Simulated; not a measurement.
# MgTe: band structure with HSEsol

The system is MgTe.

```
Te Mg
1.0
     4.52000    0.00000    0.00000
    -2.26000    3.91443    0.00000
     0.00000    0.00000    7.33000
Te Mg
2 2
Direct
  0.66667 0.33333 0.88500
  0.33333 0.66667 0.38500
  0.66667 0.33333 0.50000
  0.33333 0.66667 0.00000
```

```json
{"Program": "unnamed code", "Task": "band structure", "Functional": "HSEsol", "Potentials or basis": "built-in PAW", "Cutoff": "420 eV (not typed: the program's choice for these potentials)", "k mesh": "4 × 4 × 2", "Occupations": "fermi-dirac, width 0.05 eV", "Spin": "no spin polarisation", "Path": "[[\"G\", \"M\", \"K\", \"G\", \"A\", \"L\", \"H\", \"A\"], [\"L\", \"M\"], [\"K\", \"H\"]]", "Points for each segment of the path": "4"}
```

The pressure is 0.9 GPa, the largest force is 0.229 eV/Å and the band gap on the k mesh is 3.31 eV, direct. The band gap along the path is 3.31 eV, direct.

Forces on the atoms (eV/Å):
```
Te   0.000  0.000 -0.229
Te   0.000  0.000 -0.229
Mg   0.000  0.000  0.229
Mg   0.000  0.000  0.229
```

Stress tensor (GPa, compression positive):
```
 1.36  0.00  0.00
 0.00  1.36  0.00
 0.00  0.00 -0.13
```

Levels at the corners of the path, in eV from the valence-band top:
| point | band 23 | band 24 | band 25 | band 26 | band 27 | band 28 | band 29 | band 30 |
| --- | --- | --- | --- | --- | --- | --- | --- | --- |
| Γ | -0.72 | -0.17 | -0.17 | 0.00 | 3.31 | 3.68 | 6.07 | 6.07 |
| M | -2.28 | -1.56 | -1.16 | -0.67 | 3.72 | 4.58 | 5.01 | 6.34 |
| K | -2.84 | -1.72 | -1.65 | -1.65 | 4.09 | 6.78 | 6.78 | 6.82 |
| Γ | -0.72 | -0.17 | -0.17 | 0.00 | 3.31 | 3.68 | 6.07 | 6.07 |
| A | -0.46 | -0.46 | -0.46 | -0.46 | 4.25 | 4.25 | 6.32 | 6.32 |
| L | -1.16 | -1.16 | -1.06 | -1.06 | 3.87 | 3.87 | 4.93 | 4.93 |
| H | -2.36 | -2.36 | -0.76 | -0.76 | 4.63 | 4.63 | 5.83 | 5.83 |
| A | -0.46 | -0.46 | -0.46 | -0.46 | 4.25 | 4.25 | 6.32 | 6.32 |
| L | -1.16 | -1.16 | -1.06 | -1.06 | 3.87 | 3.87 | 4.93 | 4.93 |
| M | -2.28 | -1.56 | -1.16 | -0.67 | 3.72 | 4.58 | 5.01 | 6.34 |
| K | -2.84 | -1.72 | -1.65 | -1.65 | 4.09 | 6.78 | 6.78 | 6.82 |
| H | -2.36 | -2.36 | -0.76 | -0.76 | 4.63 | 4.63 | 5.83 | 5.83 |

Wall time 32 s on 1 × NVIDIA H100 80GB HBM3 with 2 threads of AMD EPYC 7R13 Processor (Zen 3) (shared host), peak memory 2.1 GiB.

Caveat: the k mesh is coarse (spacing up to 0.43 Å⁻¹), so the values aren't converged, least of all with exact exchange; spin-orbit coupling is left out, which moves the levels of the heavy elements; the PAW data sets come from PBE, with cores solved anew for the run's functional, which leaves a small shift of forces and pressure; the thresholds are loose for stress.
